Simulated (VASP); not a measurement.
# BaO (P6_3/mmc) in VASP: Born charges and dielectric tensor with LDA

Aim: the Born charges and dielectric tensor of BaO with LDA.

Everything below comes from runs of VASP 6.6.1. Logs are shortened: lines on timing, memory, paths and dates and some standing lists are left out, and cuts for length are marked.

### Step 1. Starting point

The structure is hexagonal, space group P6_3/mmc (No. 194). Conventional cell: a = 3.741 Å, b = 3.741 Å, c = 6.519 Å, α = 90.00°, β = 90.00°, γ = 120.00°. Ba (site symmetry -6m2) is surrounded by 6 O at 2.71 Å. O (site symmetry -3m) has 6 Ba at 2.71 Å as nearest neighbours.

The cell comes from a database or a generator and needn't be the stable form of this composition.

### Step 2. Born charges and dielectric tensor, LDA

Input file INCAR:

```
SYSTEM = BaO
ALGO     = Fast           ! electronic algorithm
EDIFF    = 1E-8           ! SCF threshold, eV
ENCUT    = 600            ! plane-wave cutoff, eV
GGA      = CA             ! functional
IBRION   = 8              ! ionic algorithm
ISIF     = 2              ! what is computed and relaxed
ISMEAR   = 0              ! smearing method
LASPH    = .TRUE.         ! aspherical terms in the spheres
LCHARG   = .FALSE.        ! write CHGCAR
LEPSILON = .TRUE.         ! dielectric tensor by DFPT
LREAL    = .FALSE.        ! projectors in reciprocal space
LWAVE    = .FALSE.        ! write WAVECAR
NELM     = 60             ! most SCF steps
NSW      = 1              ! ionic steps
PREC     = Accurate       ! precision mode
SIGMA    = 0.02           ! smearing width, eV
```

Input file KPOINTS:

```
k-points
0
G
  9 9 4
  0 0 0
```

Input file POSCAR:

```
BaO
1.0
    3.7406700000      0.0000000000      0.0000000000
   -1.8703300000      3.2395100000      0.0000000000
    0.0000000000      0.0000000000      6.5194200000
Ba O
2 2
Direct
    0.3333300000      0.6666700000      0.2500000000
    0.6666700000      0.3333300000      0.7500000000
    0.0000000000      0.0000000000      0.5000000000
    0.0000000000      0.0000000000      1.0000000000
```

Potentials or basis: VASP PAW LDA potentials, release 64 (Ba_sv, O).

On the command line:

```sh
$ cat potpaw_LDA.64/Ba_sv/POTCAR potpaw_LDA.64/O/POTCAR > POTCAR
$ mpirun -np 1 vasp_std > vasp.out
```

OUTCAR:

```text
SYSTEM = BaO
   EDIFF = 1E-8
   ENCUT = 600
   GGA = CA
   IBRION = 8
   ISIF = 2
   ISMEAR = 0
   LASPH = .TRUE.
   LEPSILON = .TRUE.
   LREAL = .FALSE.
   NELM = 60
   NSW = 1
   PREC = Accurate

 ion  position               nearest neighbor table
   1  0.333  0.667  0.250-   3 2.71   4 2.71   3 2.71   4 2.71   3 2.71   4 2.71   2 3.91   2 3.91
                             2 3.91   2 3.91   2 3.91   2 3.91
   2  0.667  0.333  0.750-   3 2.71   4 2.71   3 2.71   4 2.71   3 2.71   4 2.71   1 3.91   1 3.91
                             1 3.91   1 3.91   1 3.91   1 3.91
   3  0.000  0.000  0.500-   1 2.71   2 2.71   1 2.71   2 2.71   2 2.71   1 2.71
   4  0.000  0.000  0.000-   1 2.71   2 2.71   1 2.71   2 2.71   2 2.71   1 2.71

  LATTYP: Found a hexagonal cell.
 ALAT       =     3.7406700000
 C/A-ratio  =     1.7428482063

  Lattice vectors:

 A1 = (   3.7406700000,   0.0000000000,   0.0000000000)
 A2 = (  -1.8703300000,   3.2395100000,   0.0000000000)
 A3 = (   0.0000000000,   0.0000000000,   6.5194200000)

Analysis of symmetry for initial positions (statically):
=====================================================================
 Subroutine PRICEL returns:
 Original cell was already a primitive cell.

 Routine SETGRP: Setting up the symmetry group for a
 hexagonal supercell.

 Subroutine GETGRP returns: Found  8 space group operations
 (whereof  4 operations were pure point group operations)
 out of a pool of 24 trial point group operations.

The static configuration has the point symmetry C_2h.
 The point group associated with its full space group is D_2h.

Analysis of symmetry for dynamics (positions and initial velocities):
=====================================================================
 Subroutine PRICEL returns:
 Original cell was already a primitive cell.

 Routine SETGRP: Setting up the symmetry group for a
 hexagonal supercell.

 Subroutine GETGRP returns: Found  8 space group operations
 (whereof  4 operations were pure point group operations)
 out of a pool of 24 trial point group operations.

The dynamic configuration has the point symmetry C_2h.
 The point group associated with its full space group is D_2h.

 Subroutine INISYM returns: Found  8 space group operations
 (whereof  4 operations are pure point group operations),
 and found     1 'primitive' translations

----------------------------------------------------------------------------------------

                                     Primitive cell

  volume of cell :      79.0019

  direct lattice vectors                    reciprocal lattice vectors
     3.740670000  0.000000000  0.000000000     0.267331788  0.154343917  0.000000000
    -1.870330000  3.239510000  0.000000000     0.000000000  0.308688660  0.000000000
     0.000000000  0.000000000  6.519420000     0.000000000  0.000000000  0.153387878

  length of vectors
     3.740670000  3.740662956  6.519420000     0.308688078  0.308688660  0.153387878

  position of ions in fractional coordinates (direct lattice)
     0.333330000  0.666670000  0.250000000
     0.666670000  0.333330000  0.750000000
     0.000000000  0.000000000  0.500000000
     0.000000000  0.000000000  0.000000000

[... 755 lines left out ...]

------------------------ aborting loop because EDIFF is reached ----------------------------------------

[... ionic steps 11 to 11 ...]

--------------------------------------- Ionic step       12  -------------------------------------------

 Free energy of the ion-electron system (eV)
  ---------------------------------------------------
  ---------------------------------------------------
  free energy    TOTEN  =        -0.37181501 eV

  energy without entropy =       -0.37181501

------------------------ aborting loop because EDIFF is reached ----------------------------------------

 INTERNAL STRAIN TENSOR  FOR ION    3  DIRECTION 3   (eV/Angst):
 -----------------------------------------------------------------------------
     0.00094 -0.00336 -0.00314
    -0.00336 -0.00293  0.00181
    -0.00314  0.00181  0.00705

 MACROSCOPIC STATIC DIELECTRIC TENSOR (including local field effects in DFT)
 ------------------------------------------------------
           4.643734    -0.000033    -0.000000
          -0.000033     4.643673     0.000000
           0.000000    -0.000000     4.989035
 ------------------------------------------------------

 PIEZOELECTRIC TENSOR (including local field effects)  for field in x, y, z        (e  Angst)
          XX          YY          ZZ          XY          YZ          ZX
  --------------------------------------------------------------------------------
  x     0.00000     0.00000     0.00000     0.00000     0.00000     0.00000
  y     0.00000     0.00000     0.00000     0.00000     0.00000     0.00000
  z     0.00000     0.00000     0.00000     0.00000     0.00000     0.00000

 PIEZOELECTRIC TENSOR (including local field effects)  for field in x, y, z        (C/m^2)
          XX          YY          ZZ          XY          YZ          ZX
  --------------------------------------------------------------------------------
  x     0.00000     0.00000     0.00000     0.00000     0.00000     0.00000
  y     0.00000     0.00000     0.00000     0.00000     0.00000     0.00000
  z     0.00000     0.00000     0.00000     0.00000     0.00000     0.00000

 BORN EFFECTIVE CHARGES (including local field effects) (in |e|, cummulative output)
 ---------------------------------------------------------------------------------
 ion    1
    1     2.42312    -0.00001     0.00000
    2    -0.00001     2.42310     0.00000
    3     0.00000     0.00000     2.97746
 ion    2
    1     2.42312    -0.00001     0.00000
    2    -0.00001     2.42310     0.00000
    3     0.00000     0.00000     2.97746
 ion    3
    1    -2.42312     0.00001     0.00002
    2     0.00001    -2.42310    -0.00001
    3     0.00002    -0.00001    -2.97746
 ion    4
    1    -2.42312     0.00001    -0.00002
    2     0.00001    -2.42310     0.00001
    3    -0.00002     0.00001    -2.97746

 INTERNAL STRAIN TENSOR FOR ION    4 for displacements in x,y,z  (eV/Angst):
          X           Y           Z          XY          YZ          ZX
  --------------------------------------------------------------------------------
  x     0.00000     0.00000     0.00000     0.00000     0.00000     0.00000
  y     0.00000     0.00000     0.00000     0.00000     0.00000     0.00000
  z     0.00000     0.00000     0.00000     0.00000     0.00000     0.00000

 SECOND DERIVATIVES (NOT SYMMETRIZED)
 ------------------------------------
               1X          1Y          1Z          2X          2Y          2Z          3X          3Y          3Z          4X          4Y          4Z
  1X    -3.563363    0.001212    0.000000    0.569295    0.000462    0.000000    1.497034   -0.000837    0.000614    1.497034   -0.000837   -0.000614
  1Y     0.001212   -3.561946    0.000000    0.000462    0.569825    0.000000   -0.000837    1.496060   -0.000355   -0.000837    1.496060    0.000355
  1Z    -0.000000    0.000000   -8.405835    0.000000   -0.000000    6.984956    0.001751   -0.001011    0.710439   -0.001751    0.001011    0.710439
  2X     0.569295    0.000462    0.000000   -3.563363    0.001212    0.000000    1.497034   -0.000837    0.000614    1.497034   -0.000837   -0.000614
  2Y     0.000462    0.569825    0.000000    0.001212   -3.561946    0.000000   -0.000837    1.496060   -0.000355   -0.000837    1.496060    0.000355
  2Z     0.000000   -0.000000    6.984956   -0.000000    0.000000   -8.405835    0.001751   -0.001011    0.710439   -0.001751    0.001011    0.710439
  3X     1.507201   -0.000951   -0.000084    1.507201   -0.000951   -0.000084   -2.540943    0.001732   -0.000088   -0.473459    0.000169    0.000257
  3Y    -0.000951    1.506096    0.000049   -0.000951    1.506096    0.000049    0.001732   -2.538930    0.000051    0.000169   -0.473261   -0.000148
  3Z     0.000386   -0.000223    0.708067    0.000386   -0.000223    0.708067   -0.000235    0.000136   -6.314405   -0.000538    0.000311    4.898271
  4X     1.507201   -0.000951    0.000084    1.507201   -0.000951    0.000084   -0.473459    0.000169   -0.000257   -2.540943    0.001732    0.000088
  4Y    -0.000951    1.506096   -0.000049   -0.000951    1.506096   -0.000049    0.000169   -0.473261    0.000148    0.001732   -2.538930   -0.000051
  4Z    -0.000386    0.000223    0.708067   -0.000386    0.000223    0.708067    0.000538   -0.000311    4.898271    0.000235   -0.000136   -6.314405

 Eigenvectors and eigenvalues of the dynamical matrix
 ----------------------------------------------------

   1 f  =   13.087159 THz    82.229046 2PiTHz  436.540640 cm-1    54.124117 meV
             X         Y         Z           dx          dy          dz
     -0.000015  2.159684  1.629855    -0.000027    0.000016    0.000000
      1.870355  1.079826  4.889565    -0.000027    0.000016    0.000000
      0.000000  0.000000  3.259710     0.000052   -0.000030    0.707107
      0.000000  0.000000  0.000000     0.000052   -0.000030   -0.707107
[... 71 lines left out ...]
  12 f/i=    0.007445 THz     0.046776 2PiTHz    0.248327 cm-1     0.030789 meV
             X         Y         Z           dx          dy          dz
     -0.000015  2.159684  1.629855    -0.579760    0.334692    0.000000
      1.870355  1.079826  4.889565    -0.579760    0.334692    0.000000
      0.000000  0.000000  3.259710    -0.197221    0.113855   -0.000010
      0.000000  0.000000  0.000000    -0.197221    0.113855    0.000010

--------------------------------------------------------------------------------------------------------

 MACROSCOPIC STATIC DIELECTRIC TENSOR IONIC CONTRIBUTION
 ------------------------------------------------------
           8.953083     0.005286     0.000000
           0.005286     8.959142    -0.000000
           0.000000    -0.000000    28.629808
 ------------------------------------------------------

 ELASTIC MODULI CONTR FROM IONIC RELAXATION (kBar)
 Direction    XX          YY          ZZ          XY          YZ          ZX
 --------------------------------------------------------------------------------
 XX          -1.4425      1.4339     -0.0011      0.0250     -0.0000      0.0000
 YY           1.4339     -1.4255      0.0011     -0.0103      0.0000     -0.0000
 ZZ          -0.0011      0.0011     -0.0000      0.0019     -0.0000      0.0000
 XY           0.0250     -0.0103      0.0019     -1.3782     -0.0000      0.0000
 YZ          -0.0000      0.0000     -0.0000     -0.0000     -0.0000      0.0000
 ZX           0.0000     -0.0000      0.0000      0.0000      0.0000     -0.0000
 --------------------------------------------------------------------------------

 PIEZOELECTRIC TENSOR IONIC CONTR  for field in x, y, z        (C/m^2)
          XX          YY          ZZ          XY          YZ          ZX
  --------------------------------------------------------------------------------
  x     0.00000    -0.00000     0.00000    -0.00000    -0.00000     0.00000
  y    -0.00000     0.00000     0.00000    -0.00000    -0.00000     0.00000
  z    -0.00000     0.00000    -0.00000     0.00000     0.00000    -0.00000
```

Wall time 44 min (1 thread of Intel Xeon Platinum 8559C (Emerald Rapids), shared host); peak memory 0.81 GiB.

Results:

```yaml
Band_gap_on_the_k_mesh: 2.31 eV, indirect (least direct gap 2.34 eV)
Electronic_dielectric_tensor_diagonal: 4.64, 4.64, 4.99
Born_charges_mean_of_the_diagonal: Ba +2.61; O -2.61 e
Highest_phonon_frequency_at_Γ_LO-TO_splitting_left_out: 437 cm⁻¹
```

Levels at points of the mesh, in eV from the valence-band top:
```
           k point  band 12  band 13  band 14  band 15  band 16  band 17  band 18  band 19  band 20
(0.00, 0.00, 0.00)    -1.11    -1.11    -0.98    -0.98     0.00     3.28     3.92     4.06     5.20
(0.00, 0.00, 0.50)    -1.37    -1.09    -1.09    -1.09    -1.09     4.09     4.09     5.76     5.77
```

Phonon frequencies in cm⁻¹ (negative: imaginary):
| q point | frequencies |
| --- | --- |
| (0.000, 0.000, 0.000) | 0 0 0 90 90 164 175 187 187 239 239 437 |

Electronic dielectric tensor:
```
4.64 0.00 0.00
0.00 4.64 0.00
0.00 0.00 4.99
```

Born effective charge tensors (e):
atom 1, Ba
```
2.42 0.00 0.00
0.00 2.42 0.00
0.00 0.00 2.98
```
atom 2, Ba
```
2.42 0.00 0.00
0.00 2.42 0.00
0.00 0.00 2.98
```
atom 3, O
```
-2.42  0.00  0.00
 0.00 -2.42  0.00
 0.00  0.00 -2.98
```
atom 4, O
```
-2.42  0.00  0.00
 0.00 -2.42  0.00
 0.00  0.00 -2.98
```

Caveat: spin-orbit coupling is left out, which moves the levels of the heavy elements; an odd mesh through Γ misses points on the zone boundary, where band edges often lie.
